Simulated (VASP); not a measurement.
The system is LiZn3.

```xyz
4
Lattice="0.0000 3.0111 3.0111 3.0111 0.0000 3.0111 3.0111 3.0111 0.0000" Properties=species:S:1:pos:R:3 pbc="T T T"
Li    0.0000    0.0000    0.0000
Zn    1.5056    1.5056    1.5056
Zn    4.5167    4.5167    4.5167
Zn    3.0111    3.0111    3.0111
```

The cell comes from a database or a generator and needn't be the stable form of this composition.

```yaml
Program: VASP 6.6.1
Task: relaxation of cell and atoms
Functional: PBE
Potentials_or_basis: VASP PAW PBE potentials, release 64 (Li_sv, Zn)
Cutoff: 600 eV
k_mesh: 6 × 6 × 6
Occupations: gaussian, width 0.1 eV
Spin: no spin polarisation
```

At the start: pressure 3.3 GPa; volume 13.65 Å³/atom.

Task: Where does the relaxation end?

Result: Over 3 steps the energy falls by 6.7 meV/atom and the volume is 14.35 Å³/atom (+5.1 %); space group Fm-3m (No. 225, to 0.05 Å).

The path:
```
step  energy change (eV)  largest force (eV/Å)  pressure (GPa)  volume (Å³)
   1              0.0000                0.0000            3.30        54.60
   2             -0.0260                0.0000            0.53        56.86
   3             -0.0268                0.0000           -0.03        57.39
```

Final structure:
```yaml
crystal:
  lattice:
    - [0.00000, 3.06152, 3.06152]
    - [3.06152, 0.00000, 3.06152]
    - [3.06152, 3.06152, 0.00000]
  atoms:
    - { symbol: Li, position: [0.00000, 0.00000, 0.00000] }
    - { symbol: Zn, position: [0.25000, 0.25000, 0.25000] }
    - { symbol: Zn, position: [0.75000, 0.75000, 0.75000] }
    - { symbol: Zn, position: [0.50000, 0.50000, 0.50000] }
```

Caveat: the cutoff is under 1.25 times the usual one of these potentials, so pressure, stress and relaxed cells hold a basis-set (Pulay) error.

Cost: the PBE cell relaxation behind this (4 atoms in its input) needed 2.7 min of wall time on one MPI rank of AMD EPYC 9R45 (Zen 5). Command: `mpirun -np 1 vasp_std > vasp.out`. The host was shared with other jobs.
